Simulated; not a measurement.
EuNiGe3:

```
Eu Ge Ni
1.0
    -2.16576    2.16576    4.90648
     2.16576   -2.16576    4.90648
     2.16576    2.16576   -4.90648
Eu Ge Ni
1 3 1
Direct
  0.00163 0.00163 0.00000
  0.58318 0.58318 0.00000
  0.74737 0.24737 0.50000
  0.24737 0.74737 0.50000
  0.34594 0.34594 0.00000
```

The cell is a database's computed one.

Alike in all runs: program unnamed; functional PBEsol; potentials or basis built-in PAW; cutoff 420 eV (not typed: the program's choice for these potentials); k mesh 9 × 9 × 9; occupations fermi-dirac, width 0.05 eV.

The same cell was started in several ways:

```tsv
start	free energy over the lowest (meV/atom)	net moment (μB)	site or absolute moments (μB)	gap
collinear spin, ferromagnetic start of up to 7 μB	0.0	6.75	Eu +6.67; Ge -0.01; Ni -0.02	none (metal or under the smearing width)
collinear spin, random start of up to 5.52 μB	0.0	6.75	Eu +6.67; Ge -0.01; Ni -0.02	none (metal or under the smearing width)
collinear spin, ferrimagnetic start of up to 7 μB	0.0	6.75	Eu +6.67; Ge -0.01; Ni -0.02	none (metal or under the smearing width)
collinear spin, ferromagnetic start of up to 8.5 μB	0.0	6.75	Eu +6.67; Ge -0.01; Ni -0.02	none (metal or under the smearing width)
no spin polarisation	1352.1	-	-	none (metal or under the smearing width)
collinear spin, antiferromagnetic start of up to 7 μB	0.0	6.75	Eu +6.67; Ge -0.01; Ni -0.02	none (metal or under the smearing width)
```

Allowing spin polarisation gains 1352 meV/atom. A still lower state may exist.

Caveats: without U or exact exchange the f levels are misplaced, which can close gaps and shift moments and volumes; spin-orbit coupling is left out, which moves the levels of the heavy elements (some runs).

Timing: 6 timed runs behind this (PBEsol single point; inputs of 5 atoms) took 11 to 41 s of wall time each (median 38 s), on 2 threads of Intel Xeon 6975P-C (Granite Rapids). Launch command: `dft run input.yaml --threads 2 --pin off --max-ram 5632MiB --backend cpu --events-out ev --progress --plain --runs-dir out`. The hosts were shared with other jobs. The program was a development build.
